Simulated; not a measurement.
Replacing Bi in EuMg2Bi2

Method: PBE, scalar-relativistic; spin polarisation where moments were expected; PAW, 420 eV, Gaussian smearing of 0.05 eV.

EuMg2Bi2 was relaxed to zero pressure in the COD cell structure.

The structure is trigonal, space group P-3m1 (No. 164). The conventional cell has a = 4.835 Å, b = 4.835 Å, c = 7.846 Å, α = 90.00°, β = 90.00°, γ = 120.00°. Eu (site symmetry -3m) has 6 Bi at 3.40 Å as nearest neighbours. Around Mg (site symmetry 3m) lie 4 Bi at 2.96 to 3.00 Å. Around Bi (site symmetry 3m) lie 4 Mg at 2.96 to 3.00 Å and 3 Eu at 3.40 Å. Neighbours are those within 15 % of a site's shortest distance, so a longer bond may be listed from one end only.

Results for EuMg2Bi2: a (Å) 4.835, c (Å) 7.846, V (Å³/atom) 31.77, shortest unlike bond (Å) 2.96, gap (eV) metal, largest moment (μB) 6.90, moments parallel, B0 (GPa) 34, E_f (eV/atom) -0.58.

All Bi is replaced by Sb and the cell relaxed again in the same space group. What comes out?

EuMg2Sb2: a (Å) 4.726, c (Å) 7.672, V (Å³/atom) 29.67, shortest unlike bond (Å) 2.88, gap (eV) metal, largest moment (μB) 6.87, moments parallel, B0 (GPa) 38, E_f (eV/atom) -0.75.

The volume changes by −6.6 %, or −2.3 % in mean length, and the shortest unlike bond by -0.08 Å. The bulk modulus goes from 33.7 to 38.1 GPa, as V^−1.8: with like bonding the larger cell is the softer. The formation energy moves by -0.17 eV/atom, so EuMg2Sb2 is the more strongly bound against its own elements.

The magnetic order is the one that the runs kept or chose among a few; it needn't be the lowest. Without a U the 4f levels of Eu lie too near the Fermi level, which narrows or closes gaps and makes cells with divalent Eu too short. Spin–orbit coupling is left out, which matters for the heaviest elements here. E_f is the formation energy from the elements run alike, at 0 K, without zero-point energy; it is good to about 0.01 eV/atom as a calculation, less where an element has an open f shell.

All runs used the PAW datasets of the set soft_2.

Run times: 16 of the runs behind this (inputs of 5 atoms) took 35 to 62 s of wall time each (median 40 s), on 4 threads of Arm Neoverse V1 or Arm Neoverse V2. Launch command: `dft run input.yaml --threads 4 --pin off --max-ram 7168MiB --backend cpu --events-out ev --progress --plain --runs-dir out`. The hosts were shared, so the times are rough. The program was a development build.
